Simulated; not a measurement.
**Be5Au (F-43m)**

Theory: DFT PBE, scalar-relativistic, plane waves, PAW.

Settings: cutoff 420 eV, Γ-centred mesh 10×10×10 on the computed 6-atom cell, Gaussian smearing of 0.10 eV; no spin polarisation.

The structure is relaxed at this level of theory with its symmetry kept. Whether it is the stable form of this composition wasn't checked.

Space group F-43m (No. 216). a = 6.113 Å, b = 6.113 Å, c = 6.113 Å, α = 90.00°, β = 90.00°, γ = 90.00°
| atom | site | symmetry | x | y | z |
| --- | --- | --- | --- | --- | --- |
| Be | 16e | .3m | 0.1247 | 0.3753 | 0.1247 |
| Be | 4d | -43m | 0.2500 | 0.2500 | 0.7500 |
| Au | 4a | -43m | 0.0000 | 0.0000 | 0.0000 |

| Item | Value |
| --- | --- |
| Space group | F-43m (No. 216) |
| Volume per atom | 64.2 bohr³ |
| Formation energy from the elements' standard states (uncorrected) | -0.088 eV/atom |
| Kohn–Sham band gap | none (metal) |
| Density of states at the Fermi level | 1.02 states/eV per cell |
| Bulk modulus | 140 GPa |
| Its pressure derivative | 3.9 |

Spin-orbit coupling is left out, which matters for the bands of heavy elements.

Cost: 11 of the runs behind this needed 4 s to 2.2 min of wall time each (median 11 s), on one thread of Arm Neoverse V1 (where recorded). For example: PBE relaxation (7 runs), 9.4 to 13 s each; PBE single point, 2.2 min. Each time covers all that its run computed. Some hosts were shared, so the times are rough. The program was a development build.
